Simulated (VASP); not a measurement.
Here is a VASP 6.6.1 calculation.

The input INCAR:

```
SYSTEM = MgRh
PREC = Accurate
ENCUT = 520
EDIFF = 1E-8
ISMEAR = -1
SIGMA = 0.05
LREAL = .FALSE.
LASPH = .TRUE.
NELM = 80
ALGO = Fast
ISIF = 2
LWAVE = .FALSE.
LCHARG = .FALSE.
GGA = PE
LEFG = .TRUE.
NBANDS = 16
```

File KPOINTS:

```
regular mesh
0
G
  13 13 13
  0 0 0
```

POSCAR

```
MgRh
1.0
    3.0573137843      0.0000000000      0.0000000000
    0.0000000000      3.0573137843      0.0000000000
    0.0000000000      0.0000000000      3.0573137843
Mg Rh
1 1
Direct
    0.0000000000      0.0000000000      0.0000000000
    0.5000000000      0.5000000000      0.5000000000
```

Potentials or basis: VASP PAW PBE potentials, release 64 (Mg, Rh_pv).

The run is started by

```sh
$ cat potpaw_PBE.64/Mg/POTCAR potpaw_PBE.64/Rh_pv/POTCAR > POTCAR
$ mpirun -np 1 vasp_std > vasp.out
```

**Question.** Estimate the band gap on the k mesh.

**Answer.** None (metal or under the smearing width).

**Question.** Predict the pressure.

**Answer.** 8.4 GPa.

Electric field gradients, principal values (V/Å²):
```csv
atom,Vxx,Vyy,Vzz
1 Mg,0.000,0.000,0.000
2 Rh,0.000,0.000,0.000
```

Cost: the VASP run behind this (2 atoms in its input) needed 19 s (wall time) on one MPI rank of Intel Xeon Platinum 8488C (Sapphire Rapids). The host was shared, so the time is rough.
